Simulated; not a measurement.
Space group Pm-3m (No. 221). a = 2.971 Å, b = 2.971 Å, c = 2.971 Å, α = 90.00°, β = 90.00°, γ = 90.00°
| atom | site | symmetry | x | y | z |
| --- | --- | --- | --- | --- | --- |
| V | 1b | m-3m | 0.5000 | 0.5000 | 0.5000 |
| Ru | 1a | m-3m | 0.0000 | 0.0000 | 0.0000 |

Equation of state of this VRu structure (not necessarily the ground state), with shape and atoms relaxed at each volume where symmetry leaves them free. It has no gap at any of these volumes. Theory: DFT PBEsol, scalar-relativistic, plane waves, PAW.

Settings: cutoff 420 eV, Γ-centred mesh 14×14×14 on the computed 2-atom cell, Gaussian smearing of 0.10 eV; collinear spin.

```
V (Å³/atom) E − E(largest V) (meV/atom) P (GPa)
     11.541                       111.48    46.28
     11.935                        16.35    31.69
     12.328                       -45.67    19.29
     12.722                       -79.58     8.76
     13.115                       -90.12     0.00
     13.509                       -80.96    -7.28
     13.902                       -55.51   -13.44
     14.427                         0.00   -20.33
```

Problem. Fit a third-order Birch–Murnaghan equation to E(V).

Solution. V0 = 13.12 Å³/atom, B0 = 266 GPa, B0' = 4.8.

Wall time of the runs with 2 atoms in the input, where recorded: PBEsol single point (4 runs), 11 to 27 s each on one thread of Arm Neoverse V2; PBEsol cell relaxation, 65 s on one thread of Arm Neoverse V1. Each time covers all that its run computed. The hosts were shared with other jobs. The program was a development build.
